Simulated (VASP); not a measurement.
The system is MnCuO2 (Crednerite).

```xyz
4
Lattice="2.7650 -1.4420 0.0000 2.7650 1.4420 0.0000 -1.4867 0.0000 5.7075" Properties=species:S:1:pos:R:3 pbc="T T T"
Mn    0.0000    0.0000    0.0000
Cu    2.0216    0.0000    2.8538
O     2.0879    0.0000    0.8162
O     1.9554    0.0000    4.8914
```

Base run:

* Program: VASP 6.6.1
* Functional: PBEsol
* Potentials or basis: VASP PAW PBE potentials, release 64 (Mn_pv, Cu, O)
* Cutoff: 520 eV
* k mesh: 9 × 9 × 4
* Occupations: fermi-dirac, width 0.02 eV
* Spin: collinear spin, ferromagnetic start
* Starting moments: [5.0, 1.0, 0.0, 0.0] μB
* Hubbard terms: Mn d U = 2 eV, Cu d U = 2 eV

Its results: band gap on the k mesh none (metal or under the smearing width); pressure 18.0 GPa; largest force 6.579 eV/Å.

Problem. The run is repeated on the same cell with these changes: spin from collinear spin, ferromagnetic start to no spin polarisation; hubbard terms from Mn d U = 2 eV, Cu d U = 2 eV to none. What comes out?

Solution. Band gap on the k mesh none (metal or under the smearing width); pressure 0.7 GPa; largest force 4.366 eV/Å.

Several settings changed at once, so the effect can't be laid on one alone.

Caveats: the PAW data sets were made with another functional, which shifts forces and pressure a little; the cell's inner coordinates are idealised or old, which leaves forces on the atoms; semilocal functionals often make such compounds metallic where correlation or magnetic order opens a gap, which also shifts bond lengths (some runs).

Of two timed runs behind this (inputs of 4 atoms), the shorter took 48 s of wall time and the longer 93 s, on one MPI rank of Intel Xeon 6975P-C (Granite Rapids). Launch command: `mpirun -np 1 vasp_std > vasp.out`. The hosts were shared with other jobs.
